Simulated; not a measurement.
## Equation of state of Sr

Space group I4_1/amd:1 (No. 141). a = 7.413 Å, b = 7.413 Å, c = 4.042 Å, α = 90.00°, β = 90.00°, γ = 90.00°
| atom | site | symmetry | x | y | z |
| --- | --- | --- | --- | --- | --- |
| Sr | 4a | -4m2 | 0.0000 | 0.5000 | 0.2500 |

The runs use the primitive cell with vectors (-3.706, 3.706, 2.021), (3.706, -3.706, 2.021), (3.706, 3.706, -2.021) Å, to which the k mesh refers.

The structure is tetragonal, space group I4_1/amd (No. 141). The conventional cell has a = 7.413 Å, b = 7.413 Å, c = 4.042 Å, α = 90.00°, β = 90.00°, γ = 90.00°. Around Sr (site symmetry -4m2) lie 6 Sr at 3.84 to 4.04 Å.

The cell is the one relaxed in the Materials Project (mp-10617), not relaxed further here; entries there can be hypothetical.

All numbers are computed: DFT, r2SCAN, all-electron LAPW, scalar-relativistic; DFT, r2SCAN, PAW with the program's default frozen-core files, scalar-relativistic.

For LAPW: a Γ-centred 12×12×12 k mesh, Fermi–Dirac smearing of 0.05 eV, basis error target 0.5 meV/atom, no spin polarisation. PAW takes a cutoff of 500 eV at this cell (files made with PBE, cores remade for this functional). The runs share mesh, smearing and spin set-up. Plane-wave (PAW) pressures include the program's estimate of the Pulay term.

The cell above is scaled evenly, with fractional coordinates and shape held.

```
V/V(cell)  V (Å³/atom)  P, LAPW (GPa)  P, PAW (GPa)  free energy over the lowest listed, PAW (meV/atom)
   0.9600       53.301           0.37          0.37                                                 2.6
   0.9800       54.411           0.19          0.19                                                 0.7
   1.0000       55.522           0.02          0.02                                                 0.0
   1.0200       56.632          -0.14         -0.14                                                 0.4
   1.0400       57.743          -0.29         -0.29                                                 1.9
```

Task: What do Birch–Murnaghan fits to the pressures give?

Result: LAPW: V0 = 55.65 Å³/atom, B0 = 8 GPa, B0′ = 2.4; PAW: V0 = 55.65 Å³/atom, B0 = 8 GPa, B0′ = 2.4.

PAW's V0 lies 0.00 % from the all-electron value and its B0 -0.2 %. With shape and internal coordinates held, B0 is an upper bound to the relaxed modulus.

Time and hardware: 10 timed runs behind this (inputs of 2 atoms) needed 30 to 58 s of wall time each (median 36 s), on one thread (processor not recorded). The program was a development build.
